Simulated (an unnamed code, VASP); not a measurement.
# Si53BC54 (B_Si) in two plane-wave programs, part 2 of 2

Wanted: the spread between two codes on one cell, functional and k mesh. Of the first pair: The structure shown is the start of the unnamed-code relaxation below; VASP solves that cell, so the two are compared at the walk's first step.

VASP 6.6.1 and the unnamed code.

So far. Step 3 (VASP: single point, r2SCAN, start cell, pair 1): The run ends at a pressure of -0.83 GPa, with forces up to 2.7 eV/Å.

## Step 6: VASP: single point, r2SCAN, relaxed atoms in a fixed cell, pair 2

Level of this step: r2SCAN, spin-polarised from a ferromagnetic start; plane waves and PAW (Si, C, B) (VASP).

The same cell, functional and mesh now go to VASP, with its own data sets.

Input file INCAR:

```
SYSTEM = Si53BC54
PREC = Accurate
ENCUT = 580
EDIFF = 1E-06
NELM = 200
ISMEAR = 0
SIGMA = 0.01
LREAL = Auto
ALGO = Normal
METAGGA = R2SCAN
LASPH = .TRUE.
NBANDS = 291
ISPIN = 2
MAGMOM = 0 0 -0 0 0 0 -0 0 -0 0 0 0 0 0 -0 0 0 0 0 0 -0 0 0 0 0 0 0 0 0 0 0 0 0 0 0 0 0 0 -0 0 0 0 0 0 0 0 0 0 0 0 0 0 0 0.01 0.01 0.01 0 0.01 0 0 0.01 0.01 0 0.02 0 0 0.02 0.01 0.01 0.03 0.01 0.01 0.01 0.01 0 0.03 0 0 0.01 0.01 0.01 0.04 0 0 0.01 0.03 0.01 0.09 0 0.01 0.01 0.01 0 0.02 0 0 0.02 0.01 0 0.02 0 0 0.04 0.02 0.01 0.04 0 0.01
LORBIT = 11
LWAVE = .FALSE.
LCHARG = .FALSE.
ISIF = 2
ISYM = 0
NUPDOWN = 1
GGA_COMPAT = .FALSE.
LMIXTAU = .TRUE.
```

Input file POSCAR:

```
Si53BC54
1.0
    9.2359949358      0.0000000000      0.0000000000
   -4.6179974679      7.9986062436      0.0000000000
    0.0000000000      0.0000000000     15.1078644000
Si C B
53 54 1
Direct
    0.1118577194      0.2217204173      0.8328916832
    0.2214045763      0.1127547928      0.3333834526
[... 2 atom lines left out ...]
    0.9958473561      0.9968567637      0.4996203046
[... 2 atom lines left out ...]
    0.2216559747      0.4458911261      0.3330538544
    0.2228648675      0.4445045476      0.6663747613
[... 7 atom lines left out ...]
    0.9960693653      0.6668241642      0.4997431433
[... 2 atom lines left out ...]
    0.5549795075      0.1125834025      0.3333556772
[... 5 atom lines left out ...]
    0.5559569250      0.4489696952      0.3354195378
    0.5578095338      0.4471540323      0.6639342949
[... 1 atom line left out ...]
    0.3369377978      0.3377928046      0.4995737511
[... 2 atom lines left out ...]
    0.5566424001      0.7776497008      0.3355977706
    0.5576771369      0.7760074306      0.6640537262
[... 1 atom line left out ...]
    0.3362951158      0.6667591211      0.4994875330
[... 2 atom lines left out ...]
    0.8882883884      0.1125468661      0.3331012367
    0.8891512285      0.1108189365      0.6663639374
[... 1 atom line left out ...]
    0.6668769237      0.9975641858      0.4995221526
[... 2 atom lines left out ...]
    0.8880827229      0.4461380604      0.3331446782
    0.8891813189      0.4444456919      0.6665999078
[... 1 atom line left out ...]
    0.6667372096      0.3375097203      0.4996937913
[... 2 atom lines left out ...]
    0.8852895429      0.7782563836      0.3355671912
    0.8866246767      0.7758704924      0.6639905961
[... 3 atom lines left out ...]
    0.9992659846      0.0020342534      0.3745070193
[... 2 atom lines left out ...]
    0.2215034276      0.1122725229      0.5411736931
[... 5 atom lines left out ...]
    0.2216589721      0.4452691177      0.5417460173
[... 2 atom lines left out ...]
    0.9989952996      0.6681902009      0.3747138603
    0.1102910122      0.8881176518      0.7069153328
[... 1 atom line left out ...]
    0.2213052396      0.7783918984      0.5412954213
[... 3 atom lines left out ...]
    0.4455635023      0.2234436862      0.7068851475
[... 1 atom line left out ...]
    0.5553847121      0.1125425776      0.5412992574
[... 2 atom lines left out ...]
    0.3322224354      0.3349222600      0.3745397602
    0.4450780452      0.5554373148      0.7079102467
    0.5555293471      0.4462163093      0.2094245183
    0.5627050543      0.4604115531      0.5388561841
[... 2 atom lines left out ...]
    0.3322676053      0.6678768947      0.3745418672
    0.4454647085      0.8882422598      0.7070079162
    0.5555256903      0.7781863492      0.2095230137
    0.5599642904      0.7740067992      0.5394096081
[... 2 atom lines left out ...]
    0.6663284122      0.0019851392      0.3745586766
[... 2 atom lines left out ...]
    0.8885460706      0.1122321304      0.5417305831
[... 2 atom lines left out ...]
    0.6661053752      0.3351780469      0.3747432317
    0.7782549346      0.5554126785      0.7080754771
[... 1 atom line left out ...]
    0.8884803279      0.4453841033      0.5418663802
[... 2 atom lines left out ...]
    0.6660252698      0.6680409486      0.3827723832
    0.7782851990      0.8886168372      0.7079052788
    0.8873871622      0.7781912610      0.2094238746
    0.8735618248      0.7713352920      0.5388645434
[... 1 atom line left out ...]
    0.6700901965      0.6632768468      0.4983733921
```

Input file KPOINTS:

```
Points of the shifted mesh
1
Reciprocal
 0.2500000000  0.2500000000  0.2500000000 1
```

The projector-augmented-wave data sets are Si, C and B (PBE family, release 64).

On the command line:

```sh
$ export OMP_NUM_THREADS=3
$ mpirun -np 1 vasp_std
```

Output:

```text
[banner, memory and clock lines left out]
running    1 mpi-ranks, on    1 nodes
[...]
Offloading initialized ...    1 GPUs detected
[...]
[... a notice as in an earlier step ...]

 LDA part: xc-table for (None), standard interpolation
 POSCAR, INCAR and KPOINTS ok, starting setup
[...]
entering main loop
       N       E                     dE             d eps       ncg     rms          rms(c)
DAV:   1     0.121642705041E+04    0.12164E+04   -0.21710E+05  1164   0.151E+03
DAV:   2    -0.103787680381E+04   -0.22543E+04   -0.21296E+04  1426   0.257E+02
DAV:   3    -0.119803785736E+04   -0.16016E+03   -0.15839E+03  1432   0.636E+01
DAV:   4    -0.120171027143E+04   -0.36724E+01   -0.36557E+01  1416   0.105E+01
[...]
DAV:  15    -0.104384524908E+04    0.61530E-05   -0.13401E-05  1368   0.654E-03    0.975E-03
DAV:  16    -0.104384524668E+04    0.23962E-05   -0.17402E-06   824   0.322E-03    0.329E-03
DAV:  17    -0.104384524628E+04    0.39936E-06   -0.69662E-07   752   0.165E-03
   1 F= -.10438452E+04 E0= -.10438452E+04  d E =-.212563E-12  mag=     0.9984
```

OUTCAR, selected parts (step 6):

```text
  FREE ENERGIE OF THE ION-ELECTRON SYSTEM (eV)
  ---------------------------------------------------
  free  energy   TOTEN  =     -1043.8452462842 eV

  energy  without entropy=    -1043.8452462842  energy(sigma->0) =    -1043.84524628

 magnetization (x)
# of ion       s       p       d       tot
------------------------------------------
    1       -0.000  -0.000   0.000  -0.000
    2       -0.000   0.000   0.000   0.000
    3       -0.001  -0.001   0.000  -0.001
    4       -0.000   0.000   0.000   0.000
    5       -0.001   0.000   0.000  -0.001
    6       -0.000   0.000   0.000   0.000
    7       -0.000  -0.000   0.000  -0.000
    8       -0.000   0.000   0.000   0.000
    9       -0.001  -0.001   0.000  -0.001
   10       -0.000   0.000   0.000   0.000
   11       -0.000   0.002   0.000   0.002
   12       -0.000   0.000   0.000   0.000
   13       -0.000  -0.000   0.000  -0.001
[...]
--------------------------------------------------
tot          0.015   0.593   0.000   0.608
```

The run ends at a pressure of -1.86 GPa, with forces up to 0.018 eV/Å.

## Step 7: Differences

What differs besides the data sets and the points named for the pairs above, as far as they apply: site moments are counted in spheres of each program's own size. Total energies have different zeros and are not compared.

Both answers:

```tsv
quantity	unnamed code	VASP	difference
total moment, fixed by the input (μB)	1.00	1.00	0.00
moment on C88 (μB)	0.09	0.08	+0.01
```

The largest component of a force difference here is 20 meV/Å.

## Step 8: Results

* r.m.s. force difference (single point, r2SCAN, start cell, pair 1): 0.49 % of the r.m.s. force
* difference in moment on C88 (single point, r2SCAN, relaxed atoms in a fixed cell, pair 2): 0.0080 μB

The r.m.s. force difference is 0.49 % of the r.m.s. force (single point, r2SCAN, start cell, pair 1), within the 3 % picked in this series as the mark of a large difference. How closely two codes agree says nothing of how well the functional describes the real material.

[Lines on the potential files, build, host, timing and source positions are cut from VASP's logs without a mark.]

[Logs are printed without paths, hosts, clocks, repeated set-up lines and the standing remarks that a program may print on its own settings, such as how far it seeks lower states.]

[Hosts, paths, dates, database ids (printed as entryN), source tags and the programs' standing remarks are cut or masked in the printed files.]

[VASP runs that did not converge can be left out without a line of their own.]
